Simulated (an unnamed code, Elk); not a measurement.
# Deep levels in ZrAg

```xyz
4
Lattice="3.4680 0.0000 0.0000 0.0000 3.4680 0.0000 0.0000 0.0000 6.6030" Properties=species:S:1:pos:R:3 pbc="T T T"
Zr    0.0000    1.7340    4.2589
Zr    1.7340    0.0000    2.3441
Ag    0.0000    1.7340    0.6933
Ag    1.7340    0.0000    5.9097
```

Atom numbers follow the list: Zr1, Zr2, Ag3, Ag4.

The cell is COD entry 1509569, as deposited and not checked against the literature; nothing was relaxed.

All numbers below come from DFT, PBE, all-electron APW+lo, Dirac cores, scalar-relativistic bands (Elk 11.2.3 with local patches).

Numerical set-up: a Γ-centred 10×10×5 k mesh, Fermi–Dirac smearing of 0.0544 eV, R·Kmax = 8 on the mean sphere radius, lmax = 10, no spin polarisation; the unnamed code's LAPW agrees with Elk's plain run of this crystal in finding no gap (where the two part, Elk's levels and gaps are left out).

Levels are Kohn–Sham eigenvalues in eV below the Fermi level. Cores are solved by the Dirac equation on point nuclei, without Breit or QED terms; the bands are scalar-relativistic. These are initial-state values: measured binding energies are usually larger (except deep s levels of the heaviest atoms), while splittings and shifts carry over better.

Zr1 (sphere radius 2.45 bohr, 37.53 e inside): 1s 17811.9, 2s 2462.8, 2p1/2 2253.9, 2p3/2 2168.1, 3s 398.99, 3p1/2 321.24, 3p3/2 307.57, 3d3/2 170.54, 3d5/2 168.04
Ag3 (sphere radius 2.45 bohr, 45.69 e inside): 1s 25313.9, 2s 3724.5, 2p1/2 3461.0, 2p3/2 3285.6, 3s 681.10, 3p1/2 576.27, 3p3/2 545.32, 3d3/2 359.82, 3d5/2 353.58

Problem. What are the spin–orbit splittings of the core shells of Zr1?

Solution. 2p 85.8 eV, 3p 13.7 eV, 3d 2.5 eV.

Wall-clock times with 4 atoms in the input: unnamed code, 65 s, on one thread (processor not recorded). Time covers all that its run computed. The unnamed code was a development build.
